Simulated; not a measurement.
# AgCl (Chlorargyrite): the effect of functional

AgCl (Chlorargyrite):

```
CELL_PARAMETERS angstrom
0.00000 2.75311 2.75311
2.75311 0.00000 2.75311
2.75311 2.75311 0.00000
ATOMIC_POSITIONS crystal
Ag 0.00000 0.00000 0.00000
Cl 0.50000 0.50000 0.50000
```

The cell isn't the ideal one: volume scaled by 1.02.

Alike in all runs:

```yaml
Program: an electronic-structure code
Task: single point
Potentials_or_basis: all-electron LAPW, scalar-relativistic
Cutoff: 214 eV (chosen from the basis error)
Basis_error_allowed: 0.001 eV/atom
k_mesh: 8 × 8 × 8
Occupations: fermi-dirac, width 0.05 eV
Spin: no spin polarisation
```

| functional | gap on the mesh (eV) | pressure (GPa) |
| --- | --- | --- |
| LDA | ? | ? |
| PBEsol | 0.73 | -1.7 |
| r2SCAN | 1.48 | 1.1 |

What does the run with functional LDA give?

gap on the mesh 0.61 eV; pressure -4.7 GPa.

A k mesh can miss the band edges.

Timing: 3 timed runs behind this (inputs of 2 atoms) needed 9.8 to 19 s of wall time each, on one thread of AMD EPYC 7R43 (Zen 3). The hosts were shared, so the times are rough. The program was a development build.
